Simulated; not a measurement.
# TePdSe (P3m1): further runs

Runs on TePdSe. Level: LDA. Tasks: single point, equation of state.

Program: an electronic-structure code. These are calculated values, not measurements. Logs are shortened: lines on timing, memory, paths and dates and some standing lists are left out, and cuts for length are marked.

**1. The crystal as given**

It takes space group P3m1 (No. 156, trigonal). Conventional cell: a = 3.927 Å, b = 3.927 Å, c = 5.029 Å, α = 90.00°, β = 90.00°, γ = 120.00°. Around Te (site symmetry 3m) lie 3 Pd at 2.66 Å. Around Pd (site symmetry 3m) lie 3 Se at 2.60 Å and 3 Te at 2.66 Å. Around Se (site symmetry 3m) lie 3 Pd at 2.60 Å.

The cell comes from a database or a generator and needn't be the stable form of this composition.

**2. Single point, LDA, 21.05 Å³/atom (volume scaled by 0.94)**

The input, input.yaml:

```yaml
crystal:
  lattice:
    - [3.847268047, 0.0, 0.0]
    - [-1.9236340235, 3.3318318639, 0.0]
    - [0.0, 0.0, 4.9262349495]
  atoms:
    - { symbol: Te, position: [0.0, 0.0, 0.73054879] }
    - { symbol: Pd, position: [0.3333333333, 0.6666666667, 0.00891063] }
    - { symbol: Se, position: [0.6666666667, 0.3333333333, 0.26054058] }
kpoints:
  mp_grid: { grid: [8, 8, 5] }
scf:
  occupations: { method: fermi_dirac, width: 0.05 }
hamiltonian:
  xc: lda
  pseudopotentials: { kind: all_electron, lapw: { basis_error: 0.002 } }
output:
  forces: true
  stress: true
  eigenvalues: true
```

Potentials or basis: all-electron LAPW, scalar-relativistic.

Command:

```bash
dft run input.yaml --threads 2 --pin off --max-ram 8192MiB --backend cpu --events-out ev --progress --plain --runs-dir out
```

The log of the run:

```text
Warning: RAYON_NUM_THREADS=2 ignored (pool sized by the plan → 2); use --threads N
LAPW: plane waves up to 8.536 Å⁻¹, error target 2.0e-3 eV per atom; small_component_spin mean_spin; Se in spheres of 1.237 Å, 24 of its electrons in bands, Dirac shells []; Pd in spheres of 1.307 Å, 28 of its electrons in bands, Dirac shells []; Te in spheres of 1.304 Å, 24 of its electrons in bands, Dirac shells [] (how accurate: hamiltonian.pseudopotentials.lapw.basis_error, Limitations)
Engine: dft, aarch64-unknown-linux-gnu
Pseudopotentials: kind: all_electron
Pseudopotential: Te, LAPW, valence charge 24, lapw/all_electron/scalar/gaussian/Te, Koelling and Harmon's equation, gaussian nucleus
Pseudopotential: Pd, LAPW, valence charge 28, lapw/all_electron/scalar/gaussian/Pd, Koelling and Harmon's equation, gaussian nucleus
Pseudopotential: Se, LAPW, valence charge 24, lapw/all_electron/scalar/gaussian/Se, Koelling and Harmon's equation, gaussian nucleus
Functional definition: SPW92
  exchange = slater_x
  correlation = pw_c
Crystal: 3 atoms, lattice volume = 63.147 Å³
Basis set: ecut = 277.6318250632111 eV, 685 PW (Γ), exchange–correlation at level 2
Bands: 46, of which v1, the nominal top of the filled ones, is band 38 counted from 1 (37 counted from 0)
Symmetry: 6 space group operations
Space group: P3m1 (ITA 156), of the structure as read, at distance tolerance 4.0e-5 Å
k-points: 40 of 320 (time reversal used)
Non-local potential: Te, projectors of the file, none
Non-local potential: Pd, projectors of the file, none
Non-local potential: Se, projectors of the file, none
Initial density: superposition of atomic densities (chi_scale 0.1, normalization cell, long waves kept (reshape's long-wave potential 0.03 eV rms))
Initial wavefunctions: plane waves of lowest kinetic energy (no species holds an atomic orbital)
Functional: x = slater, c = lda
iter 1 solved again at ethr=1.09e-2 eV; its pass at ethr=1.00e-1 eV (dr2=8.27e0 eV) is discarded
SCF iter   1: F=—  HF=-387954.739735 eV  |F-HF|=—  |Δ(HF+E_count)|=         —  Δρ=8.15e-2  dr2=8.27e0  ethr=1.09e-2  ⟨swp⟩=2.0  Hψ=11592  notcnv=0
preconditioner: auto → Resta (q_TF=auto, 2.814 Å⁻¹)  ε∞=5.0  [insulator: Δε(μ)=0.281 eV  Ē_g=10.999 eV  σ=0.050 eV  W_gap=0.84  n_scr=22 (ndim 8)  ℏωp=21.9 eV  f_vac=0.045  D(μ)=0.14/eV (n_scr^D=0)  ε∞_Penn≈5.0]
SCF iter   2: F=—  HF=-387956.510225 eV  |F-HF|=—  |Δ(HF+E_count)|=    1.77e0  Δρ=6.04e-2  dr2=5.44e0  ethr=1.09e-2  ⟨swp⟩=3.0  Hψ=5367  notcnv=0
preconditioner: auto → LDOS  [metal: Δε(μ)=0.039 eV  Ē_g=12.728 eV  σ=0.050 eV  W_gap=0.19  n_scr=22 (ndim 8)  ℏωp=21.9 eV  f_vac=0.050  D(μ)=1.63/eV (n_scr^D=8)  β→1.0]
SCF iter   3: F=—  HF=-387951.683621 eV  |F-HF|=—  |Δ(HF+E_count)|=    4.83e0  Δρ=2.12e-2  dr2=7.17e-1  ethr=7.15e-3  ⟨swp⟩=2.0  Hψ=5147  notcnv=0
iter 4 solved again at ethr=2.53e-5 eV; its pass at ethr=9.43e-4 eV (dr2=1.92e-2 eV) is discarded
SCF iter   4: F=—  HF=-387951.405681 eV  |F-HF|=—  |Δ(HF+E_count)|=         —  Δρ=4.03e-3  dr2=1.92e-2  ethr=2.53e-5  ⟨swp⟩=2.0  Hψ=9347  notcnv=0
the basis was enlarged: its passes take 210.7 KiB over the memory plan, 2 of 2 planned eigensolver slots
SCF iter   5: F=—  HF=-387951.402333 eV  |F-HF|=—  |Δ(HF+E_count)|=   3.35e-3  Δρ=1.81e-3  dr2=3.69e-3  ethr=2.52e-5  ⟨swp⟩=2.0  Hψ=5315  notcnv=0
SCF iter   6: F=—  HF=-387951.401001 eV  |F-HF|=—  |Δ(HF+E_count)|=   1.33e-3  Δρ=8.23e-4  dr2=1.01e-3  ethr=4.85e-6  ⟨swp⟩=2.0  Hψ=5259  notcnv=0
SCF iter   7: F=—  HF=-387951.400696 eV  |F-HF|=—  |Δ(HF+E_count)|=   3.06e-4  Δρ=2.21e-4  dr2=6.76e-5  ethr=1.33e-6  ⟨swp⟩=2.0  Hψ=5259  notcnv=0
SCF iter   8: F=—  HF=-387951.400674 eV  |F-HF|=—  |Δ(HF+E_count)|=   2.22e-5  Δρ=6.21e-5  dr2=5.46e-6  ethr=8.89e-8  ⟨swp⟩=2.0  Hψ=5259  notcnv=0
SCF iter   9: F=—  HF=-387951.400672 eV  |F-HF|=—  |Δ(HF+E_count)|=   1.68e-6  Δρ=1.41e-5  dr2=2.92e-7  ethr=7.19e-9  ⟨swp⟩=2.0  Hψ=5259  notcnv=0
SCF iter  10: F=-387951.400672 eV  HF=-387951.400672 eV  |F-HF|=5.82e-10  |Δ(HF+E_count)|=   9.32e-8  Δρ=7.25e-7  dr2=3.44e-10  ethr=3.84e-10  ⟨swp⟩=2.0  Hψ=5259  notcnv=0
SCF 1 converged in 10 iterations: F = -387951.400672 eV  dr2 = 3.44e-10
SCF converged after 10 iterations
Free energy (F): -387951.400672 eV
Harris-Foulkes:  -387951.400672 eV  (|F-HF|=5.82e-10)
Internal energy: -387951.387896 eV  (E = F + TS)
E sigma→0 (E₀):  -387951.394284 eV
Entropy (-TS):   -0.012776 eV (-4.259 meV/atom)
Fermi energy:    15.039181 eV
--- Per-component energies (eV) ---
  E_band       = -5845.658720
  E_kinetic    = 405749.980716
  E_xc         = -10739.662138
  E_electrostatic = -782961.706473  (all electrons and nuclei)
  E_smearing   = -0.012776  (= −TS)
  E_closure    = 0.000000  (closes the sum)
  E_atoms      = -387937.267374  (free atoms, spherical and without spin; not in F)
  Σ components = -387951.400672   (vs F -387951.400672, Δ=0.00e0)
  Basis errors (estimates in eV, not in F): energy 8.0e-4 per atom: plane waves 6.5e-4 (3.7e-4 summed), levels above the bands 2.9e-78, relativity 6.7e-9, radial functions 1.5e-4, core shells 2.8e-7; eigenvalues (radial functions only) 2.3e-6; not estimated: angular momenta, meshes, grids; target (lapw.basis_error) 2.0e-3; muffin-tin radii Se 1.237 Å, Pd 1.307 Å, Te 1.304 Å
--- Forces (eV/Å), atoms counted from 1 ---
  atom   1  Te    -0.00000000     0.00000000    -0.36793519
  atom   2  Pd     0.00000000     0.00000000     0.20096172
  atom   3  Se     0.00000000    -0.00000000     0.16698343
  max |Σ_I F_I| component: 9.96e-6 eV/Å
--- Stress (GPa, compression-positive) ---
        1.506955       0.000000       0.000000
        0.000000       1.506955      -0.000000
        0.000000      -0.000000       0.082432
  P = ⅓ Tr σ = 1.0321 GPa (10.321 kbar)
--- Band table (eV; the first three rows and the last of 40) ---
  k-point 0: bands = ["-310.8476", "-310.8476", "-310.7840", "-310.7840", "-310.7797", "-192.4993", "-144.5154", "-132.5603", "-132.5231", "-132.5231", "-94.7440", "-94.7289", "-94.7289", "-70.1960", "-36.0298", "-36.0298", "-35.9621", "-33.3031", "-33.2952", "-33.2952", "-33.2668", "-33.2668", "-22.3360", "-22.3360", "-22.3344", "-22.3212", "-22.3212", "0.2315", "3.7359", "8.4170", "9.4576", "9.4576", "11.3693", "11.3693", "12.6034", "14.6349", "14.6349", "15.9928", "15.9928", "16.6087", "18.1640", "20.5701", "22.1048", "22.1048", "25.1458", "25.7409"]
  k-point 1: bands = ["-310.8476", "-310.8476", "-310.7840", "-310.7840", "-310.7797", "-192.4993", "-144.5154", "-132.5603", "-132.5231", "-132.5231", "-94.7440", "-94.7289", "-94.7289", "-70.1960", "-36.0298", "-36.0298", "-35.9621", "-33.3030", "-33.2952", "-33.2952", "-33.2668", "-33.2668", "-22.3360", "-22.3360", "-22.3343", "-22.3212", "-22.3212", "0.4118", "3.2126", "9.1042", "9.4936", "9.4936", "11.3553", "11.3553", "12.6123", "14.3097", "14.3097", "15.6453", "16.4368", "16.4368", "18.6832", "21.1981", "21.8397", "21.8397", "24.6249", "24.6249"]
  k-point 2: bands = ["-310.8476", "-310.8476", "-310.7840", "-310.7840", "-310.7797", "-192.4993", "-144.5154", "-132.5603", "-132.5231", "-132.5231", "-94.7440", "-94.7289", "-94.7289", "-70.1960", "-36.0298", "-36.0298", "-35.9622", "-33.3030", "-33.2952", "-33.2952", "-33.2668", "-33.2668", "-22.3360", "-22.3360", "-22.3342", "-22.3212", "-22.3212", "0.8568", "2.3351", "9.5539", "9.5539", "10.3251", "11.3361", "11.3361", "12.6071", "13.9360", "13.9360", "14.2461", "17.0576", "17.0576", "19.7877", "21.4073", "21.4073", "21.8171", "23.5746", "23.5746"]
  k-point 39: bands = ["-310.8476", "-310.8476", "-310.7840", "-310.7840", "-310.7797", "-192.4993", "-144.5154", "-132.5603", "-132.5231", "-132.5231", "-94.7440", "-94.7290", "-94.7289", "-70.1958", "-36.0341", "-36.0327", "-35.9620", "-33.3030", "-33.2957", "-33.2948", "-33.2672", "-33.2668", "-22.3370", "-22.3361", "-22.3305", "-22.3189", "-22.3168", "1.7298", "3.3865", "8.7749", "9.0814", "10.1410", "10.7264", "11.1028", "11.4758", "11.7087", "12.3625", "12.6580", "16.6633", "17.4207", "21.3984", "22.2763", "23.0388", "23.4214", "24.4939", "25.0496"]
```

Wall time 49 s (2 threads of Arm Neoverse N1, shared host); peak memory 0.45 GiB.

What came out:

```yaml
Free_energy: -387951.4007 eV
Pressure: 1.0 GPa
Largest_force: 0.368 eV/Å
Band_gap_on_the_k_mesh: none (metal or under the smearing width)
```

**3. Single point, LDA, 21.50 Å³/atom (volume scaled by 0.96)**

input.yaml: that of step 2 with these lines changed.

```diff
@@ -2,5 +2,5 @@
   lattice:
-    - [3.847268047, 0.0, 0.0]
-    - [-1.9236340235, 3.3318318639, 0.0]
-    - [0.0, 0.0, 4.9262349495]
+    - [3.8743623766, 0.0, 0.0]
+    - [-1.9371811883, 3.3552962416, 0.0]
+    - [0.0, 0.0, 4.960927888]
   atoms:
```

Potentials or basis: all-electron LAPW, scalar-relativistic.

Command:

```bash
dft run input.yaml --threads 2 --pin off --max-ram 8192MiB --backend cpu --events-out ev --progress --plain --runs-dir out
```

It took 48 s on 2 threads of Arm Neoverse N1, shared host; peak memory 0.45 GiB.

Results (log left out):

* Free energy: -387951.3993 eV
* Pressure: -1.3 GPa
* Largest force: 0.167 eV/Å
* Band gap on the k mesh: none (metal or under the smearing width)

**4. Single point, LDA, 21.94 Å³/atom (volume scaled by 0.98)**

input.yaml: that of step 3 with these lines changed.

```diff
@@ -2,5 +2,5 @@
   lattice:
-    - [3.8743623766, 0.0, 0.0]
-    - [-1.9371811883, 3.3552962416, 0.0]
-    - [0.0, 0.0, 4.960927888]
+    - [3.9010829615, 0.0, 0.0]
+    - [-1.9505414808, 3.378436947, 0.0]
+    - [0.0, 0.0, 4.9951422649]
   atoms:
```

Command:

```bash
dft run input.yaml --threads 2 --pin off --max-ram 8192MiB --backend cpu --events-out ev --progress --plain --runs-dir out
```

Run time: 48 s. Hardware: 2 threads of Arm Neoverse N1, shared host; peak memory 0.45 GiB.

The run converged. Its results:

```yaml
Free_energy: -387951.3794 eV
Pressure: -3.4 GPa
Largest_force: 0.121 eV/Å
Band_gap_on_the_k_mesh: none (metal or under the smearing width)
```

**5. Single point, LDA, 22.39 Å³/atom**

input.yaml: that of step 4 with these lines changed.

```diff
@@ -2,5 +2,5 @@
   lattice:
-    - [3.9010829615, 0.0, 0.0]
-    - [-1.9505414808, 3.378436947, 0.0]
-    - [0.0, 0.0, 4.9951422649]
+    - [3.9274424298, 0.0, 0.0]
+    - [-1.9637212149, 3.4012649161, 0.0]
+    - [0.0, 0.0, 5.02889425]
   atoms:
```

Command:

```bash
dft run input.yaml --threads 2 --pin off --max-ram 8192MiB --backend cpu --events-out ev --progress --plain --runs-dir out
```

Run time: 49 s. Hardware: 2 threads of Arm Neoverse N1, shared host; peak memory 0.45 GiB.

Results (log left out):

```yaml
Free_energy: -387951.3431 eV
Pressure: -5.2 GPa
Largest_force: 0.246 eV/Å
Band_gap_on_the_k_mesh: none (metal or under the smearing width)
```

**6. Single point, LDA, 22.84 Å³/atom (volume scaled by 1.02)**

input.yaml: that of step 5 with these lines changed.

```diff
@@ -2,5 +2,5 @@
   lattice:
-    - [3.9274424298, 0.0, 0.0]
-    - [-1.9637212149, 3.4012649161, 0.0]
-    - [0.0, 0.0, 5.02889425]
+    - [3.9534527403, 0.0, 0.0]
+    - [-1.9767263702, 3.4237905058, 0.0]
+    - [0.0, 0.0, 5.062199156]
   atoms:
```

Potentials or basis: all-electron LAPW, scalar-relativistic.

Command:

```bash
dft run input.yaml --threads 2 --pin off --max-ram 8192MiB --backend cpu --events-out ev --progress --plain --runs-dir out
```

It took 47 s on 2 threads of Arm Neoverse N1, shared host; peak memory 0.45 GiB.

It converged, with:

* Free energy: -387951.2925 eV
* Pressure: -6.8 GPa
* Largest force: 0.359 eV/Å
* Band gap on the k mesh: none (metal or under the smearing width)

**7. Single point, LDA, 23.29 Å³/atom (volume scaled by 1.04)**

input.yaml: that of step 6 with these lines changed.

```diff
@@ -2,5 +2,5 @@
   lattice:
-    - [3.9534527403, 0.0, 0.0]
-    - [-1.9767263702, 3.4237905058, 0.0]
-    - [0.0, 0.0, 5.062199156]
+    - [3.9791252307, 0.0, 0.0]
+    - [-1.9895626154, 3.4460235346, 0.0]
+    - [0.0, 0.0, 5.0950715002]
   atoms:
```

Command:

```bash
dft run input.yaml --threads 2 --pin off --max-ram 8192MiB --backend cpu --events-out ev --progress --plain --runs-dir out
```

Run time: 48 s. Hardware: 2 threads of Arm Neoverse N1, shared host; peak memory 0.45 GiB.

It converged, with:

* Free energy: -387951.2291 eV
* Pressure: -8.2 GPa
* Largest force: 0.466 eV/Å
* Band gap on the k mesh: none (metal or under the smearing width)

**8. Single point, LDA, 23.74 Å³/atom (volume scaled by 1.06)**

input.yaml: that of step 7 with these lines changed.

```diff
@@ -2,5 +2,5 @@
   lattice:
-    - [3.9791252307, 0.0, 0.0]
-    - [-1.9895626154, 3.4460235346, 0.0]
-    - [0.0, 0.0, 5.0950715002]
+    - [4.0044706607, 0.0, 0.0]
+    - [-2.0022353304, 3.4679733209, 0.0]
+    - [0.0, 0.0, 5.1275250599]
   atoms:
```

Command:

```bash
dft run input.yaml --threads 2 --pin off --max-ram 8192MiB --backend cpu --events-out ev --progress --plain --runs-dir out
```

It took 48 s on 2 threads of Arm Neoverse N1, shared host; peak memory 0.45 GiB.

Results (log left out):

| Quantity | Value |
| --- | --- |
| Free energy | -387951.1546 eV |
| Pressure | -9.5 GPa |
| Largest force | 0.590 eV/Å |
| Band gap on the k mesh | none (metal or under the smearing width) |

**9. Equation of state, LDA**

Potentials or basis: all-electron LAPW, scalar-relativistic.

This step only gathers the single runs of the series.

What came out:

```
Equilibrium volume                        : 21.24 Å³/atom
Bulk modulus at fixed shape and positions : 113 GPa
Pressure derivative of the bulk modulus   : 5.0
```

Energy against volume, from the lowest point:
```
volume (Å³/atom)  energy (meV/atom)
          21.049               0.00
          21.497               0.46
          21.945               7.10
          22.392              19.18
          22.840              36.07
          23.288              57.18
          23.736              82.02
```

Caveat: the cell was scaled at fixed shape and fractional positions, which overstates the stiffness of a crystal with free parameters, most of all of layers and chains. Spin-orbit coupling is left out, which matters for the levels of Te.
